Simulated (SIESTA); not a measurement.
Set up this calculation in SIESTA 5.4.2, as the native input.

- Task: electrostatic potential
- Functional: PBE
- Potentials or basis: PseudoDojo 0.4 standard (PBE files)
- Basis: SZP (energy shift 0.003 Ry)
- Grid cutoff: 500 Ry
- Energy shift: 0.003 Ry
- k mesh: 6 × 6 × 1
- Occupations: fermi-dirac, width 0.05 eV
- Spin: no spin polarisation
- dipole correction: yes

SnSeS, a slab with vacuum:

```
CELL_PARAMETERS angstrom
3.76020 0.00000 0.00000
-1.88010 3.25643 0.00000
0.00000 0.00000 24.39925
ATOMIC_POSITIONS crystal
Se 0.00000 0.00000 0.30739
Sn 0.33333 0.66667 0.37258
S 0.66667 0.33333 0.43178
Se 0.99998 0.00002 0.55592
Sn 0.33333 0.66667 0.62618
S 0.66668 0.33332 0.68843
```

The cell isn't the ideal one: relaxed by the run before.

These files were run (other wordings do the same):

SnSeS.fdf

```
SystemName                      SnSeS
SystemLabel                     SnSeS
NumberOfSpecies                 3
NumberOfAtoms                   6
%block ChemicalSpeciesLabel
  1  34 Se
  2  50 Sn
  3  16 S
%endblock ChemicalSpeciesLabel
%include structure.fdf

%block kgrid.MonkhorstPack
    6   0   0  0.0
    0   6   0  0.0
    0   0   1  0.0
%endblock kgrid.MonkhorstPack
XC.Functional                   GGA
XC.Authors                      PBE
PAO.BasisSize                   SZP
PAO.EnergyShift                 0.003 Ry
Mesh.Cutoff                     500 Ry
OccupationFunction              FD
ElectronicTemperature           0.05 eV
Slab.DipoleCorrection           vacuum
MaxSCFIterations                120
SCF.MustConverge                false
SCF.Mixer.Method                Pulay
SCF.Mixer.Weight                0.25
SCF.Mixer.History               8
SCF.DM.Tolerance                5.0e-05
SCF.H.Tolerance                 1.0e-03 eV
WriteForces                     true
Charge.Mulliken                 end
SaveRho                         true
SaveElectrostaticPotential      true
SaveTotalPotential              true
SaveDeltaRho                    true
```

structure.fdf

```
LatticeConstant                 1.0 Ang
%block LatticeVectors
     3.7602030000     0.0000000000     0.0000000000
    -1.8801010000     3.2564310000     0.0000000000
     0.0000000000     0.0000000000    24.3992460000
%endblock LatticeVectors
AtomicCoordinatesFormat         Fractional
%block AtomicCoordinatesAndAtomicSpecies
     0.0000000000     0.0000000000     0.3073870000  1  Se
     0.3333330000     0.6666670000     0.3725770000  2  Sn
     0.6666670000     0.3333330000     0.4317850000  3  S
    -0.0000180000     0.0000200000     0.5559240000  1  Se
     0.3333280000     0.6666710000     0.6261800000  2  Sn
     0.6666750000     0.3333250000     0.6884340000  3  S
%endblock AtomicCoordinatesAndAtomicSpecies
```

Potentials or basis: PseudoDojo 0.4 standard (PBE files), SZP (energy shift 0.003 Ry).

Command:

```sh
$ siesta < SnSeS.fdf > SnSeS.out 2>&1
```

It gave:

- Largest force: 1.200 eV/Å
- Band gap on the k mesh: 0.49 eV, indirect (least direct gap 1.04 eV)
- Work function: 5.51 eV

Caveat: spin-orbit coupling is left out, which moves the levels of the heavy elements; the basis of atomic orbitals isn't converged, which shifts pressures, moduli and gaps.

Run time: 46 s on 1 thread of Arm Neoverse V2, on a shared host, peak memory 0.4 GiB.
